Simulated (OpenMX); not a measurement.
The system is TiPbO3.

```xyz
5
Lattice="3.8796 0.0000 0.0000 0.0000 3.8796 0.0000 0.0000 0.0000 4.2859" Properties=species:S:1:pos:R:3 pbc="T T T"
Pb    0.0000    0.0000    0.5297
Ti    1.9398    1.9398    2.4966
O     1.9398    1.9398    4.2678
O     1.9398    0.0000    2.1179
O     0.0000    1.9398    2.1179
```

The cell is a database's computed one.

Base run:

* Program: OpenMX 3.8.5
* Functional: PBE
* Potentials or basis: OpenMX 2013 PBE set, Pb8.0-s3p2d2, Ti7.0-s2p2d1, O6.0-s2p2, grid cutoff 500 Ry
* k mesh: 5 × 5 × 5
* Occupations: fermi-dirac, width 0.05 eV
* Spin: no spin polarisation

Its results: pressure 6.9 GPa; largest force 0.525 eV/Å.

Problem. The run is repeated on the same cell with these changes: potentials or basis from OpenMX 2013 PBE set, Pb8.0-s3p2d2, Ti7.0-s2p2d1, O6.0-s2p2, grid cutoff 500 Ry to OpenMX 2013 PBE set, Pb8.0-s3p2d2f1, Ti7.0-s3p2d2, O6.0-s2p2d1, grid cutoff 500 Ry. What comes out?

Solution. Pressure 4.1 GPa; largest force 0.603 eV/Å.

Caveats: the basis of atomic orbitals isn't converged, which shifts pressures, moduli and gaps; the transition metal has a single d function, too few for pressures, volumes and moments (some runs).

Of two timed runs behind this (PBE band structure; inputs of 5 atoms), the shorter needed 2.5 min of wall time and the longer 4.6 min, on one thread of Arm Neoverse V2. Launch command: `openmx TiPbO3.dat -nt 1 > TiPbO3.std`. The hosts were shared, so the times are rough.
